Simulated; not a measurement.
**Na3ScCl6: field gradients at two levels of theory**

Cell: a Materials Project structure (computed, not necessarily an observed phase), taken as it stands.

Space group P2_1/c (No. 14); a = 6.6493, b = 7.1307, c = 11.8347 Å, β = 123.57°.

| site | Wyckoff | site symmetry | x | y | z |
| --- | --- | --- | --- | --- | --- |
| Na1 | 4e | 1 | 0.7121 | 0.9181 | 0.2428 |
| Na5 | 2d | -1 | 0.5000 | 0.0000 | 0.5000 |
| Sc | 2a | -1 | 0.0000 | 0.5000 | 0.5000 |
| Cl9 | 4e | 1 | 0.9023 | 0.5559 | 0.2655 |
| Cl13 | 4e | 1 | 0.2411 | 0.7965 | 0.5755 |
| Cl17 | 4e | 1 | 0.6311 | 0.6777 | 0.4373 |

One atom of each set is listed.

First run. Computed with an electronic-structure code: DFT, PBE, plane waves and PAW, scalar-relativistic, 420 eV cutoff, Γ-centred 5×4×3 k-points, Fermi–Dirac smearing 0.02 eV.

```
site  V_zz (10²¹ V/m²)     η
 Na1             -0.46  0.90
 Na5              0.25  0.69
  Sc             -0.48  0.40
 Cl9              5.24  0.61
Cl13              5.99  0.23
Cl17              4.87  0.15
```

Second run. The same atoms and settings, except that the functional is r2SCAN and the cutoff is 500 eV.

(1) Given the first result, estimate the second.

Answers

(1) 

```json
{"site": "Na1", "V_zz": "-0.50", "η": "0.92", "change of V_zz": "-0.04"}
{"site": "Na5", "V_zz": "0.26", "η": "0.70", "change of V_zz": "+0.01"}
{"site": "Sc", "V_zz": "-0.47", "η": "0.39", "change of V_zz": "+0.01"}
{"site": "Cl9", "V_zz": "5.04", "η": "0.57", "change of V_zz": "-0.20"}
{"site": "Cl13", "V_zz": "5.70", "η": "0.24", "change of V_zz": "-0.29"}
{"site": "Cl17", "V_zz": "4.68", "η": "0.15", "change of V_zz": "-0.19"}
```

The largest change of V_zz is on Cl13, from 5.99 to 5.70. In per cent, |V_zz| changes by -5 to -4 on Cl (all sites that start above 0.5).

Timing: of two timed runs behind this (inputs of 20 atoms), the shorter took 77 s of wall time and the longer 2.5 min, on one thread of Arm Neoverse V2. Launch command: `dft run input.yaml --threads 1 --pin off --max-ram 2560MiB --backend cpu --events-out ev --progress --plain --runs-dir out`. The hosts were shared, so the times are rough. The program was a development build.
